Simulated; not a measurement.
Crystal: CuO (Tenorite).

```
Cu O
1.0
     2.34185   -1.71130    0.00000
     2.34185    1.71130    0.00000
    -0.85003    0.00000    5.05787
Cu O
2 2
Direct
  0.50000 0.00000 0.50000
  0.00000 0.50000 0.00000
  0.41840 0.58160 0.75000
  0.58160 0.41840 0.25000
```

Program: an electronic-structure code. Alike in all runs: task single point; level HSE06 form with a typed share of exact exchange; potentials or basis built-in PAW; no spin polarisation; cell as given; k mesh 5 × 5 × 3; cutoff (eV) 420; smearing fermi-dirac 0.05 eV; the mesh is coarse, so values aren't converged.

**Question.** Order these runs on this cell by their pressure, lowest first.
A. share of exact exchange 0.4
B. share of exact exchange 0.3
C. share of exact exchange 0.15
D. share of exact exchange 0.05
E. share of exact exchange 0.5

**Answer.** E (-5.2 GPa), A (-3.2 GPa), B (-1.1 GPa), C (2.2 GPa), D (4.5 GPa).

Caveats: all runs use coarse meshes; the run has no spin polarisation; the PAW data sets come from PBE, with cores solved anew for the run's functional, which leaves a small shift of forces and pressure; the thresholds are loose for stress.

Cost: 5 timed runs behind this (inputs of 4 atoms) needed 23 to 57 s of wall time each (median 38 s), on 2 threads of Intel Xeon at 2.7 GHz. Launch command: `dft run input.yaml --threads 2 --pin off --max-ram 5632MiB --backend cpu --events-out ev --progress --plain --runs-dir out`. The hosts were shared, and the program was a development build.
